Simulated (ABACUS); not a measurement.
AgI, 2 atoms in the cell. The structure is cubic, space group Fm-3m (No. 225). The conventional cell has a = 6.169 Å, b = 6.169 Å, c = 6.169 Å, α = 90.00°, β = 90.00°, γ = 90.00°. I (site symmetry m-3m) is surrounded by 6 Ag at 3.08 Å. Ag (site symmetry m-3m) has 6 I at 3.08 Å as nearest neighbours. Measurements of this composition are mostly on another form, of space group No. 229.

* Program: ABACUS 3.10.1
* Task: single point
* Functional: PBEsol
* Potentials or basis: PseudoDojo NC SR 0.4.1 PBEsol standard
* Cutoff: 1116 eV
* Density cutoff: 4463 eV
* Basis: plane waves
* k mesh: 8 × 8 × 8
* Occupations: fermi-dirac, width 0.05 eV
* Spin: no spin polarisation
* Radial cutoff of the potentials (pseudo_rcut): 7 bohr
* SCF threshold on the density: 1e-08
* Max SCF steps: 100
* Eigensolver: dav
* Mixing: broyden
* Mixing share: 0.7
* Symmetry key: 1
* Bands: 17

Potentials or basis: PseudoDojo NC SR 0.4.1 PBEsol standard, plane waves.

Run with:

```bash
$ OMP_NUM_THREADS=1 mpirun -np 4 abacus > log
```

Hardware: 4 MPI ranks on Intel(R) Xeon(R) Platinum 8488C (Sapphire Rapids), on a shared host.

**Question.** How long does it take, and how much memory?

**Answer.** Run time: 13 s on 4 MPI ranks on Intel(R) Xeon(R) Platinum 8488C (Sapphire Rapids), on a shared host, peak memory 0.44 GiB a rank. Counts: scf iterations 6, k points 29, bands 17, ranks 4.
